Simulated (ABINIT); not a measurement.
Runs of ABINIT 10.8.3 (patched build) on HfS2. The structure is trigonal, space group P-3m1 (No. 164). Conventional cell: a = 3.640 Å, b = 3.640 Å, c = 6.056 Å, α = 90.00°, β = 90.00°, γ = 120.00°. Hf (site symmetry -3m) is surrounded by 6 S at 2.54 Å. S (site symmetry 3m) has 3 Hf at 2.54 Å as nearest neighbours. The cell is a database's computed one.

| task | level | potentials or basis | k mesh | mesh quality | gap on the mesh (eV) | pressure (GPa) | largest force (eV/Å) |
| --- | --- | --- | --- | --- | --- | --- | --- |
| band structure | PW91 | JTH PAW PBE v2.0 | 8 × 8 × 5 | not flagged | 1.21 | 1.4 | 0.14 |
| single point | LDA | JTH PAW LDA v2.0 | 6 × 6 × 4 | not flagged | 1.06 | -4.2 | 0.27 |
| single point | PBEsol | JTH PAW PBE v2.0 | 3 × 3 × 2 | coarse | (c) | (a) | 0.19 |
| band structure | PBEsol | JTH PAW PBE v2.0 | 8 × 8 × 5 | not flagged | 1.13 | (b) | 0.05 |

Alike in all rows: no spin polarisation; cell as given; cutoff (eV) 544; smearing fermi-dirac 0.05 eV.

Question: Estimate the missing entries.

Answer: (a) -0.9; (b) -1.7; (c) 1.26.

Caveats: some runs use coarse meshes; spin-orbit coupling is left out, which moves the levels of the heavy elements; the PAW data sets were made with another functional, which shifts forces and pressure a little (some runs); this functional lacks dispersion, which binds the layers, so the pressure and a relaxed spacing across them are unreliable (some runs); an odd mesh through Γ misses points on the zone boundary, where band edges often lie (some runs).

A k mesh can miss the band edges, and the runs leave out spin-orbit coupling on Hf.

Runs at the PBE level aren't shown here.

Wall-clock times with 3 atoms in the input: PBEsol single point, 14 s; LDA single point, 21 s; PBEsol band structure, 91 s; PW91 band structure, 93 s. They ran on one thread of Arm Neoverse V2. Launch command: `abinit run.abi > log 2>&1`. The times give a sense of scale, and aren't a controlled comparison. The hosts were shared with other jobs.
